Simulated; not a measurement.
A 4-atom cell of SrHfN2 (R-3m) from a materials database, relaxed with r2SCAN: the symmetry is R-3m (No. 166, trigonal); conventional cell a = 3.341 Å, c = 17.711 Å, 14.27 Å³ an atom. Sr has 6 N at 2.63 Å; Hf has 6 N at 2.26 Å; N has 3 Hf at 2.26 Å and 3 Sr at 2.63 Å. One-shot G0W0@r2SCAN in a plane-wave code on a 4×4×4 mesh (contour deformation, no spin-orbit coupling), from an r2SCAN gap of 0.603 eV over the mesh points (the G0W0 gap is indirect on the mesh); the number N of bands summed and the screening cutoff rise together. No spin polarisation and no zero-point or thermal motion.

| N | cutoff (eV) | 1000/N | G0W0 gap (eV) |
| --- | --- | --- | --- |
| 115 | 80 | 8.696 | 0.646 |
| 237 | 140 | 4.219 | 0.817 |

**Question.** Lay a straight line in 1000/N through these rows.

**Answer.** The slope is -0.0382 eV per unit of 1000/N and the intercept 0.978 eV.

**Question.** Predict the gap at N = 417 (210 eV).

**Answer.** 0.978 + (-0.0382) × 2.398 = 0.886 eV; the run gives 0.918 eV, +0.032 eV from the line.

**Question.** With that run's result added, what limit do the last two rows suggest?

**Answer.** Their slope is (0.918 − 0.817)/(2.398 − 4.219) = -0.0555, which meets 1/N = 0 at 1.05 eV, against 0.978 eV from the first line. The slope steepens, so 1/N isn't yet asymptotic and the true limit probably lies higher still; the k mesh isn't extrapolated.

Spin-orbit coupling is left out, which matters wherever the heavy atoms make up the band edges.

Time and hardware: 3 timed runs behind this (inputs of 4 atoms) took 57 s to 8.4 min of wall time each, on 2 threads of Arm Neoverse V1. Launch command: `dft run input.yaml --threads 2 --pin off --max-ram 3686MiB --backend cpu --events-out ev --progress --plain --runs-dir out`. The hosts were shared with other jobs. The program was a development build.
